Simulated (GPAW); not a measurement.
Set up this calculation in GPAW 26.7.0, as an ASE script.

```
Task                : equation of state
Functional          : LDA
Potentials or basis : the program's PAW data sets (release 1.2.1) made for this functional
Cutoff              : 600 eV
Basis               : pw
k mesh              : 7 × 7 × 7
Occupations         : fermi-dirac, width 0.05 eV
Spin                : no spin polarisation
Maxiter             : 150
Eos scales          : [0.94, 0.96, 0.98, 1.0, 1.02, 1.04, 1.06]
```

Crystal: TaTi3.

```xyz
4
Lattice="4.1331 0.0000 0.0000 0.0000 4.1331 0.0000 0.0000 0.0000 4.1331" Properties=species:S:1:pos:R:3 pbc="T T T"
Ta    0.0000    0.0000    0.0000
Ti    2.0665    2.0665    0.0000
Ti    2.0665    0.0000    2.0665
Ti    0.0000    2.0665    2.0665
```

The cell comes from a database or a generator and needn't be the stable form of this composition.

These files were run (other wordings do the same):

run.py

```python
from ase import Atoms
from ase.eos import EquationOfState
from ase.io import Trajectory
from ase.units import GPa
from gpaw import GPAW, PW

atoms = Atoms(['Ta', 'Ti', 'Ti', 'Ti'],
              cell=[[4.133054, 0.0, 0.0],
                    [0.0, 4.133054, 0.0],
                    [0.0, 0.0, 4.133054]],
              scaled_positions=[[0.0, 0.0, 0.0],
                                [0.5, 0.5, 0.0],
                                [0.5, 0.0, 0.5],
                                [0.0, 0.5, 0.5]],
              pbc=True)

traj = Trajectory('eos.traj', 'w')
volumes, energies = [], []
for x in [0.94, 0.96, 0.98, 1.0, 1.02, 1.04, 1.06]:
    a = atoms.copy()
    a.set_cell(atoms.cell * x**(1 / 3), scale_atoms=True)
    calc = GPAW(mode=PW(600),
                xc='LDA',
                kpts={'size': (7, 7, 7), 'gamma': True},
                occupations={'name': 'fermi-dirac', 'width': 0.05},
                nbands=45,
                convergence={'density': 1e-05, 'energy': 1e-05},
                maxiter=150,
                txt=f'eos-{x:.2f}.txt')
    a.calc = calc
    energies.append(a.get_potential_energy(force_consistent=True))
    volumes.append(a.get_volume())
    p = -a.get_stress()[:3].mean() / GPa
    calc.write(f'eos-{x:.2f}.gpw')
    traj.write(a)
    print(f'{x:.2f} {volumes[-1]:10.4f} A^3 {energies[-1]:14.6f} eV {p:9.3f} GPa', flush=True)

v0, e0, B = EquationOfState(volumes, energies, eos='birchmurnaghan').fit()
print(f'V0 = {v0:.4f} A^3, E0 = {e0:.6f} eV, B0 = {B / GPa:.2f} GPa')
```

Potentials or basis: the program's PAW data sets (release 1.2.1) made for this functional, pw.

Launch:

```sh
$ OMP_NUM_THREADS=1 python run.py
```

Results of the run:

```yaml
Equilibrium_volume: "16.44 Å³/atom (rough: see the caveat)"
Bulk_modulus: 143 GPa (rough)
```

Caveat: the minimum lies near or beyond the end of the volumes run.

Run time: 5.3 min on 1 thread of Arm Neoverse V1, with other jobs on the host, peak memory 0.32 GiB.
